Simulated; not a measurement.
TiCl4: computed properties

All numbers below come from DFT PBE+D3(BJ), scalar-relativistic, plane waves, PAW.

Cutoff 420 eV; k points 4×4×4 on the computed 20-atom cell (Γ-centred); Gaussian smearing, width 0.02 eV; no spin polarisation.

The structure is relaxed at this level of theory with its symmetry kept.

```
Ti Cl
1.0
     9.67967    0.00000    0.01054
     0.00000    6.48935    0.00000
    -2.03248    0.00000    9.46965
Ti Cl
4 16
Direct
  0.25037 0.07779 0.13128
  0.74963 0.57779 0.36872
  0.74963 0.92221 0.86872
  0.25037 0.42221 0.63128
  0.18902 0.39455 0.07391
  0.81098 0.89455 0.42609
  0.81098 0.60545 0.92609
  0.18902 0.10545 0.57391
  0.07560 0.91705 0.19445
  0.92440 0.41705 0.30555
  0.92440 0.08295 0.80555
  0.07560 0.58295 0.69445
  0.30730 0.92029 0.95252
  0.69270 0.42029 0.54748
  0.69270 0.07971 0.04748
  0.30730 0.57971 0.45252
  0.43152 0.07660 0.30786
  0.56848 0.57660 0.19214
  0.56848 0.92340 0.69214
  0.43152 0.42340 0.80786
```

* Space group: P2_1/c (No. 14)
* Volume per atom: 29.75 Å³
* Kohn–Sham band gap: 3.28 eV
* Löwdin character of the top 1 eV of the valence band: Cl 3p 96 %
* Löwdin character of the lowest 1 eV of the conduction band: Ti 3d 71 %, Cl 3p 24 %

A ferromagnetic start lost its moments in a first run, so spin was left out; other magnetic orders weren't tried.

Cost: 1 run of about 28 core-minutes, on Intel Xeon Processor @ 2.50GHz (Skylake/Cascade Lake) (shared hosts).